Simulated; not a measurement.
Input and command of a calculation (plane waves; scalar-relativistic PAW potentials unless the input names others):

```yaml
crystal:
  lattice:
    - [-6.9573599768, 0.0, 4.2141916582]
    - [6.9573599768, 0.0, 4.2141916582]
    - [0.0, 6.9573599768, -4.2141916582]
  atoms:
    - { symbol: Ba, position: [0.5, 0.0, 0.5] }
    - { symbol: Ba, position: [0.4910762399, 0.4910762399, 0.0] }
    - { symbol: Ba, position: [0.0089237601, 0.0089237601, 0.0] }
    - { symbol: S, position: [0.3100695475, 0.9915787567, 0.8083600252] }
    - { symbol: S, position: [0.814926861, 0.4940914215, 0.8473191069] }
    - { symbol: S, position: [0.0059085785, 0.8532276854, 0.3208354395] }
    - { symbol: S, position: [0.5084212433, 0.3167812685, 0.3184907908] }
    - { symbol: S, position: [0.3440425265, 0.8490790805, -0.0239421808] }
    - { symbol: S, position: [0.8730212613, 0.3679847073, 0.0239421808] }
    - { symbol: S, position: [0.6509209195, 0.6269787387, 0.4949634461] }
    - { symbol: S, position: [0.1320152927, 0.1559574735, 0.5050365539] }
    - { symbol: S, position: [0.1832187315, 0.5017095223, 0.1916399748] }
    - { symbol: S, position: [0.6467723146, 0.9676077541, 0.1526808931] }
    - { symbol: S, position: [0.5323922459, 0.685073139, 0.6791645605] }
    - { symbol: S, position: [-0.0017095223, 0.1899304525, 0.6815092092] }
basis:
  ecutwfc: 420
kpoints:
  mp_grid: { grid: [4, 4, 4] }
hamiltonian:
  xc: pbe
scf:
  occupations: { method: fixed }
  max_iter: 60
output:
  forces: true
  eigenvalues: true
  stress: true
```

```bash
dft run input.yaml --threads 4 --pin off --max-ram 9216MiB --backend cpu --events-out ev --progress --plain --runs-dir out
```

Abridged log:
```
Basis set: ecut = 420 eV, 7987 PW (Γ), exchange–correlation on 120×120×120 points (8 copies of the dense FFT grid, shifted against one another)
Bands: 66, of which v1, the nominal top of the filled ones, is band 51 counted from 1 (50 counted from 0)
Symmetry: 4 space group operations
k-points: 14 of 64 (time reversal used)
SCF iter   1: F=—  HF=-28684.902852 eV  |F-HF|=—  |Δ(HF+E_count)|=         —  Δρ=4.57e-3  dr2=1.01e-1  ethr=1.77e-3  ⟨swp⟩=5.0  Hψ=3627  notcnv=0  defer=169
SCF iter   2: F=—  HF=-28684.882196 eV  |F-HF|=—  |Δ(HF+E_count)|=   2.07e-2  Δρ=2.19e-3  dr2=1.80e-2  ethr=9.86e-5  ⟨swp⟩=2.9  Hψ=1370  notcnv=0  defer=181
SCF iter   3: F=—  HF=-28684.879805 eV  |F-HF|=—  |Δ(HF+E_count)|=   2.39e-3  Δρ=6.88e-4  dr2=3.05e-3  ethr=1.77e-5  ⟨swp⟩=3.3  Hψ=1501  notcnv=0  defer=181
SCF iter   4: F=—  HF=-28684.879476 eV  |F-HF|=—  |Δ(HF+E_count)|=   3.30e-4  Δρ=1.83e-4  dr2=1.42e-4  ethr=2.99e-6  ⟨swp⟩=3.0  Hψ=1516  notcnv=0  defer=181
SCF iter   5: F=—  HF=-28684.879547 eV  |F-HF|=—  |Δ(HF+E_count)|=   7.11e-5  Δρ=5.47e-5  dr2=2.13e-5  ethr=1.39e-7  ⟨swp⟩=2.0  Hψ=1195  notcnv=0  defer=165
SCF iter   6: F=—  HF=-28684.879704 eV  |F-HF|=—  |Δ(HF+E_count)|=   1.58e-4  Δρ=1.63e-5  dr2=2.13e-6  ethr=2.09e-8  ⟨swp⟩=2.0  Hψ=1213  notcnv=0  defer=131
SCF iter   7: F=—  HF=-28684.879705 eV  |F-HF|=—  |Δ(HF+E_count)|=   7.30e-7  Δρ=5.13e-6  dr2=2.08e-7  ethr=2.09e-9  ⟨swp⟩=2.0  Hψ=1196  notcnv=0  defer=131
SCF iter   8: F=-28684.879705 eV  HF=-28684.879705 eV  |F-HF|=1.17e-8  |Δ(HF+E_count)|=   1.45e-7  Δρ=1.32e-6  dr2=1.86e-8  ethr=9.80e-11  ⟨swp⟩=18.6  Hψ=5937  notcnv=0
SCF 1 converged in 8 iterations: F = -28684.879705 eV  dr2 = 1.86e-8
SCF converged after 8 iterations
Free energy (F): -28684.879705 eV
Harris-Foulkes:  -28684.879705 eV  (|F-HF|=1.17e-8)
Internal energy: -28684.879705 eV  (E = F + TS)
E sigma→0 (E₀):  -28684.879705 eV
Fermi energy:    5.477322 eV
--- Forces (eV/Å), atoms counted from 1 ---
  atom   1  Ba     0.00000000     0.00000000     0.00000000
  atom   2  Ba     0.00000000     0.00000000    -0.02617292
  atom   3  Ba     0.00000000     0.00000000     0.02617292
  atom   4  S      0.04657247     0.00913178    -0.00370648
  atom   5  S      0.04225929     0.02926337    -0.00228629
  atom   6  S      0.02926337    -0.04225929     0.00228629
  atom   7  S      0.00913178    -0.04657247     0.00370648
  atom   8  S     -0.02096096    -0.01002033    -0.00023690
  atom   9  S      0.02096096     0.01002033    -0.00023690
  atom  10  S     -0.01002033     0.02096096     0.00023690
  atom  11  S      0.01002033    -0.02096096     0.00023690
  atom  12  S     -0.04657247    -0.00913178    -0.00370648
  atom  13  S     -0.04225929    -0.02926337    -0.00228629
  atom  14  S     -0.02926337     0.04225929     0.00228629
  atom  15  S     -0.00913178     0.04657247     0.00370648
--- Stress (GPa, compression-positive) ---
        0.180283       0.000000       0.000000
        0.000000       0.180283       0.000000
        0.000000       0.000000       0.376768
  P = ⅓ Tr σ = 0.2458 GPa (2.458 kbar)
```

Task: Find the fault.

Result: The fault is fixed occupations on a metal: they fill the same number of bands at every k-point, while the true filling differs from point to point (scf.occupations: {"method": "gaussian", "width": 0.05} → {"method": "fixed"}, the first being the value of the sound run). Setting it back cures it. The log, from which this was withheld above, says: «WARN: a fill by count may have filled part of one level: at k-index 0 the highest filled band, 5.477322 eV, and the lowest empty band, 5.477322 eV, stand 7.105e-15 eV apart, within the solve's uncertainty, 3.162e-4 eV. If they are one level, whatever splits it, however little, can move the result. A smearing (`scf.occupations.method` with a `width`) well over the split that the run's distortions make …» The run converged all the same, with an energy at zero smearing 2.69 meV/atom above the reference's, pressure 0.25 GPa, largest force 0.051 eV/Å, no gap on the mesh, so convergence alone doesn't show that an input is right. A reference run on usual settings, whose relaxation ended at this geometry, converged, and the end of its own relaxation has pressure 0.22 GPa, largest force 0.019 eV/Å, no gap on the mesh.

Time: 21 s on 4 threads of Arm Neoverse N1 (shared host), peak memory 0.99 GiB.